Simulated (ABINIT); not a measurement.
# TaF3 (Pm-3m) in ABINIT: settings compared, part 3 of 3

ABINIT 10.8.3 (patched build). The steps go on from the part before.

## 4. Single point, PBEsol

run.abi reads:

```
# Pseudopotentials
pp_dirpath "./"
pseudos "Ta.upf, F.upf"

# Structure
acell 7.3721995574 7.3721995574 7.3721995574
rprim
     1.0000000000     0.0000000000     0.0000000000
     0.0000000000     1.0000000000     0.0000000000
     0.0000000000     0.0000000000     1.0000000000
ntypat 2
znucl 73 9
natom 4
typat 1 2 2 2
xred
     0.0000000000     0.0000000000     0.0000000000
     0.0000000000     0.0000000000     0.5000000000
     0.0000000000     0.5000000000     0.0000000000
     0.5000000000     0.0000000000     0.0000000000

# Plane-wave basis
ecut 36.0

# k points
kptopt 1
ngkpt 5 5 5
nshiftk 1
shiftk 0.0 0.0 0.0

# Exchange and correlation
ixc -116133

# Bands and occupations
nband 21
occopt 3
tsmear 0.05 eV

# SCF cycle
nstep 100
tolvrs 1.0e-10

# Output
iomode 3
prtwf 0
prtden 0
prteig 0
prtebands 0
enunit 2
prtvol 2
```

Potentials or basis: PseudoDojo NC SR PBEsol v0.4.1 standard.

Launch:

```sh
> abinit run.abi > log 2>&1
```

run.abo:

```text
.Version 10.8.3 of ABINIT
 Symmetries : space group Pm -3 m (#221); Bravais cP (primitive cubic)
================================================================================
 Values of the parameters that define the memory need of the present run
     intxc =       0    ionmov =       0      iscf =       7    lmnmax =       8
     lnmax =       8     mgfft =      40  mpssoang =       4    mqgrid =    3001
     natom =       4  nloc_mem =       1    nspden =       1   nspinor =       1
    nsppol =       1      nsym =      48    n1xccc =    2501    ntypat =       2
    occopt =       3   xclevel =       2
       mpw =        4154          nfft =       64000          nkpt =          10
================================================================================
================================================================================

--------------------------------------------------------------------------------
------------- Echo of variables that govern the present computation ------------
--------------------------------------------------------------------------------
 -outvars: echo values of preprocessed input variables --------
            acell      7.3721995574E+00  7.3721995574E+00  7.3721995574E+00 Bohr
              amu      1.80947900E+02  1.89984032E+01
             ecut      3.60000000E+01 Hartree
           enunit           2
              ixc     -116133
         kptrlatt        5    0    0      0    5    0      0    0    5
          kptrlen      3.68609978E+01
            natom           4
            nband          21
            ngfft          40      40      40
             nkpt          10
            nstep         100
             nsym          48
           ntypat           2
           occopt           3
           prtden           0
        prtebands           0
           prteig           0
           prtvol           2
            prtwf           0
          spgroup         221
           tolvrs      1.00000000E-10
           tsmear      1.83746611E-03 Hartree
            typat      1  2  2  2
           xangst      0.0000000000E+00  0.0000000000E+00  0.0000000000E+00
                       0.0000000000E+00  0.0000000000E+00  1.9505999987E+00
                       0.0000000000E+00  1.9505999987E+00  0.0000000000E+00
                       1.9505999987E+00  0.0000000000E+00  0.0000000000E+00
            xcart      0.0000000000E+00  0.0000000000E+00  0.0000000000E+00
                       0.0000000000E+00  0.0000000000E+00  3.6860997787E+00
                       0.0000000000E+00  3.6860997787E+00  0.0000000000E+00
                       3.6860997787E+00  0.0000000000E+00  0.0000000000E+00
             xred      0.0000000000E+00  0.0000000000E+00  0.0000000000E+00
                       0.0000000000E+00  0.0000000000E+00  5.0000000000E-01
                       0.0000000000E+00  5.0000000000E-01  0.0000000000E+00
                       5.0000000000E-01  0.0000000000E+00  0.0000000000E+00
            znucl       73.00000    9.00000

================================================================================

 chkinp: Checking input parameters for consistency.

================================================================================
== DATASET  1 ==================================================================

--- !DatasetInfo
iteration_state: {dtset: 1, }
[... 244 lines left out ...]
   2.00000    2.00000    2.00000    2.00000    2.00000    2.00000    2.00000    2.00000
   2.00000    2.00000    2.00000    2.00000    2.00000    2.00000    2.00000    2.00000
   0.00000    0.00000    0.00000    0.00000    0.00000
 kpt#  10, nband= 21, wtk=  0.06400, kpt=  0.4000  0.4000  0.4000 (reduced coord)
  -2.29711   -1.09079   -1.09076   -1.09076   -0.73395   -0.73272   -0.73272   -0.17797
  -0.17797   -0.17681   -0.13354   -0.13220   -0.13220   -0.03967   -0.03967   -0.03846
   0.33333    0.33584    0.33584    0.42355    0.49662
      occupation numbers for kpt#  10
   2.00000    2.00000    2.00000    2.00000    2.00000    2.00000    2.00000    2.00000
   2.00000    2.00000    2.00000    2.00000    2.00000    2.00000    2.00000    2.00000
   0.00000    0.00000    0.00000    0.00000    0.00000
 Fermi (or HOMO) energy (eV) =   7.54695   Average Vxc (eV)=  -9.34568
 Eigenvalues (   eV  ) for nkpt=  10  k points:
 kpt#   1, nband= 21, wtk=  0.00800, kpt=  0.0000  0.0000  0.0000 (reduced coord)
 -62.51203  -29.35237  -29.35237  -29.35237  -21.29839  -20.98214  -20.98214   -2.58189
  -2.58189   -2.58189   -1.64675   -1.64675   -1.64675   -1.62541   -1.62541   -1.62541
   6.37162    6.37162    6.37162    7.14166   10.23140
 kpt#   2, nband= 21, wtk=  0.04800, kpt=  0.2000  0.0000  0.0000 (reduced coord)
 -62.51148  -29.48917  -29.35026  -29.35026  -21.21741  -20.97980  -20.64182   -3.37278
  -2.56474   -2.56474   -2.04803   -1.87914   -1.87914   -1.69468   -1.62908   -1.62908
   6.40186    6.92639    6.92639    7.71612   10.27655
 kpt#   3, nband= 21, wtk=  0.04800, kpt=  0.4000  0.0000  0.0000 (reduced coord)
 -62.51058  -29.69386  -29.34684  -29.34684  -21.18713  -20.97602  -19.95964   -4.86197
  -2.49673   -2.49673   -2.29390   -2.26861   -2.26861   -1.77137   -1.62382   -1.62382
   6.45164    7.83618    7.83618    9.08190   10.35366
 kpt#   4, nband= 21, wtk=  0.09600, kpt=  0.2000  0.2000  0.0000 (reduced coord)
 -62.51092  -29.48778  -29.48612  -29.34815  -21.12127  -20.69915  -20.59532   -3.36234
  -3.36128   -2.60598   -2.54955   -1.94015   -1.91104   -1.84935   -1.80015   -1.48873
   6.93611    6.97796    7.41574    8.26809   10.74276
 kpt#   5, nband= 21, wtk=  0.19200, kpt=  0.4000  0.2000  0.0000 (reduced coord)
[... 8 lines left out ...]
 -62.51037  -29.48638  -29.48391  -29.48391  -20.80665  -20.59304  -20.59304   -3.35256
  -3.35256   -3.34848   -2.66591   -2.53426   -2.53426   -1.58427   -1.58427   -1.42523
   7.39440    7.47634    7.47634    8.80889   11.80775
 kpt#   8, nband= 21, wtk=  0.19200, kpt=  0.4000  0.2000  0.2000 (reduced coord)
 -62.50947  -29.68912  -29.48195  -29.48033  -20.73316  -20.58935  -19.95489   -4.85081
  -3.31965   -3.31670   -3.14779   -3.00707   -2.55894   -1.53479   -1.52003   -1.33376
   7.50233    8.25977    8.32453   10.07219   11.85240
 kpt#   9, nband= 21, wtk=  0.19200, kpt=  0.4000  0.4000  0.2000 (reduced coord)
 -62.50857  -29.68557  -29.68501  -29.47757  -20.65857  -19.96215  -19.94203   -4.84902
  -4.83363   -3.64489   -3.28587   -3.05246   -3.04844   -1.43223   -1.42515   -1.06573
   8.34604    8.37254    8.98945   11.19089   12.29706
 kpt#  10, nband= 21, wtk=  0.06400, kpt=  0.4000  0.4000  0.4000 (reduced coord)
 -62.50767  -29.68203  -29.68121  -29.68121  -19.97188  -19.93844  -19.93844   -4.84274
  -4.84274   -4.81125   -3.63387   -3.59725   -3.59725   -1.07948   -1.07948   -1.04666
   9.07026    9.13866    9.13866   11.52526   13.51382
 Total charge density [el/Bohr^3]
)     Maximum=    1.4573E+00  at reduced coord.    0.5250    0.9500    0.9750
)Next maximum=    1.4573E+00  at reduced coord.    0.4750    0.9500    0.9750
)     Minimum=    2.1658E-04  at reduced coord.    0.5000    0.5000    0.5000
)Next minimum=    2.2001E-04  at reduced coord.    0.5000    0.5000    0.4750
   Integrated=    3.4000E+01

--- !EnergyTerms
iteration_state     : {dtset: 1, }
comment             : Components of total free energy in Hartree
kinetic             :  6.62414178449977E+01
hartree             :  4.67727339695226E+01
xc                  : -3.10842172351932E+01
Ewald energy        : -7.59764005006213E+01
psp_core            :  3.08901010350419E+00
local_psp           : -1.44454187442342E+02
non_local_psp       : -3.42373644686435E+00
internal            : -1.38835379706997E+02
'-kT*entropy'       : -8.32677663093964E-04
total_energy        : -1.38836212384660E+02
total_energy_eV     : -3.77792580012803E+03
band_energy         : -1.68681046240016E+01
...

 Cartesian components of stress tensor (hartree/bohr^3)
  sigma(1 1)= -6.10083828E-04  sigma(3 2)=  0.00000000E+00
  sigma(2 2)= -6.10083828E-04  sigma(3 1)=  0.00000000E+00
  sigma(3 3)= -6.10083828E-04  sigma(2 1)=  0.00000000E+00

-Cartesian components of stress tensor (GPa)         [Pressure=  1.7949E+01 GPa]
- sigma(1 1)= -1.79492859E+01  sigma(3 2)=  0.00000000E+00
- sigma(2 2)= -1.79492859E+01  sigma(3 1)=  0.00000000E+00
- sigma(3 3)= -1.79492859E+01  sigma(2 1)=  0.00000000E+00

== END DATASET(S) ==============================================================
================================================================================

 -outvars: echo values of variables after computation  --------
            acell      7.3721995574E+00  7.3721995574E+00  7.3721995574E+00 Bohr
           etotal     -1.3883621238E+02
            fcart     -0.0000000000E+00 -0.0000000000E+00 -0.0000000000E+00
                      -0.0000000000E+00 -0.0000000000E+00 -0.0000000000E+00
                      -0.0000000000E+00 -0.0000000000E+00 -0.0000000000E+00
                      -0.0000000000E+00 -0.0000000000E+00 -0.0000000000E+00
           strten     -6.1008382759E-04 -6.1008382759E-04 -6.1008382759E-04
                       0.0000000000E+00  0.0000000000E+00  0.0000000000E+00
           xangst      0.0000000000E+00  0.0000000000E+00  0.0000000000E+00
                       0.0000000000E+00  0.0000000000E+00  1.9505999987E+00
                       0.0000000000E+00  1.9505999987E+00  0.0000000000E+00
                       1.9505999987E+00  0.0000000000E+00  0.0000000000E+00
             xred      0.0000000000E+00  0.0000000000E+00  0.0000000000E+00
                       0.0000000000E+00  0.0000000000E+00  5.0000000000E-01
                       0.0000000000E+00  5.0000000000E-01  0.0000000000E+00
                       5.0000000000E-01  0.0000000000E+00  0.0000000000E+00
 Calculation completed.
```

Results:

```yaml
Free_energy: -3777.9258 eV
Pressure: 17.9 GPa
Band_gap_on_the_k_mesh: none (metal or under the smearing width)
Valence_electrons_inside_the_program's_atomic_spheres: Ta 9.43; F 7.23
```

Caveat: the cutoff is short for stress, so the pressure is rough; so large a pressure means that the cell lies far from this level's equilibrium, or that cutoff or potentials fall short. The run has no spin-orbit coupling, so splittings on Ta are missing.

## 5. Single point, PBEsol

Changes to run.abi since step 4:

```diff
@@ -5,3 +5,3 @@
 # Structure
-acell 7.3721995574 7.3721995574 7.3721995574
+acell 3.9012 3.9012 3.9012 Angstrom
 rprim
@@ -35,3 +35,3 @@
 occopt 3
-tsmear 0.05 eV
+tsmear 0.00183747
 
@@ -48,2 +48 @@
 enunit 2
-prtvol 2
```

Launch:

```sh
> abinit run.abi > log 2>&1
```

Results (log left out):

| Property | Result |
| --- | --- |
| Free energy | -3777.9258 eV |
| Pressure | 17.9 GPa |
| Band gap on the k mesh | none (metal or under the smearing width) |
| Valence electrons inside the program's atomic spheres | Ta 9.43; F 7.23 |

Levels at points of the mesh, in eV from the Fermi level:
```
           k point  band 13  band 14  band 15  band 16  band 17  band 18  band 19  band 20  band 21
(0.00, 0.00, 0.00)    -9.19    -9.17    -9.17    -9.17    -1.18    -1.18    -1.18    -0.41     2.68
```

Caveat: the cutoff is short for stress, so the pressure is rough; so large a pressure means that the cell lies far from this level's equilibrium, or that cutoff or potentials fall short. The run has no spin-orbit coupling, so splittings on Ta are missing.

## 6. Single point, PBE

Changes to run.abi since step 5:

```diff
@@ -1,2 +1 @@
-# Pseudopotentials
 pp_dirpath "./"
@@ -4,4 +3,3 @@
 
-# Structure
-acell 3.9012 3.9012 3.9012 Angstrom
+acell 7.3721995574 7.3721995574 7.3721995574
 rprim
@@ -20,6 +18,4 @@
 
-# Plane-wave basis
-ecut 36.0
+ecut 1687.105947 eV
 
-# k points
 kptopt 1
@@ -29,7 +25,5 @@
 
-# Exchange and correlation
-ixc -116133
+ixc 11
 
-# Bands and occupations
-nband 21
+nband 29
 occopt 3
@@ -37,3 +31,2 @@
 
-# SCF cycle
 nstep 100
@@ -41,3 +34,2 @@
 
-# Output
 iomode 3
@@ -47,2 +39,2 @@
 prtebands 0
-enunit 2
+enunit 1
```

Potentials or basis: PseudoDojo NC SR PBE v0.4 stringent.

Launch:

```sh
> abinit run.abi > log 2>&1
```

Results (log left out):

```yaml
Free_energy: -10838.3330 eV
Pressure: 24.4 GPa
Band_gap_on_the_k_mesh: none (metal or under the smearing width)
Valence_electrons_inside_the_program's_atomic_spheres: Ta 23.36; F 7.26
```

Levels at points of the mesh, in eV from the Fermi level:
```tsv
k point	band 22	band 23	band 24	band 25	band 26	band 27
(0.00, 0.00, 0.00)	-9.20	-9.20	-1.15	-1.15	-1.15	-0.46
```

Caveat: so large a pressure means that the cell lies far from this level's equilibrium, or that cutoff or potentials fall short. Spin-orbit coupling is left out, which matters for the levels of Ta.

## 7. Summary

| task | level | potentials or basis | cell | cutoff (eV) | cell freedom (optcell) | optimiser (ionmov) | cutoff smearing ecutsm (Ha) | force stop (Ha/bohr) | gap on the mesh (eV) | pressure (GPa) |
| --- | --- | --- | --- | --- | --- | --- | --- | --- | --- | --- |
| relaxation of cell and atoms | PBEsol | PseudoDojo NC SR PBEsol v0.4.1 standard | relaxed | 1143 | 2 | 2 | 0.5 | 2e-05 | none | 0.0 |
| single point | PBEsol | PseudoDojo NC SR PBEsol v0.4.1 standard | cell relaxed | 1143 | - | - | - | - | none | 0.0 |
| single point | PBEsol | PseudoDojo NC SR PBEsol v0.4.1 standard | as given | 980 | - | - | - | - | none | 17.9 |
| single point | PBE | PseudoDojo NC SR PBE v0.4 stringent | as given | 1687 | - | - | - | - | none | 24.4 |

Alike in all rows: no spin polarisation; k mesh 5 × 5 × 5; smearing fermi-dirac 0.05 eV.

Caveats: so large a pressure means that the cell lies far from this level's equilibrium, or that cutoff or potentials fall short (some runs); the cutoff is short for stress, so the pressure is rough (some runs).

Absolute energies hang on the potentials; compare differences alone.
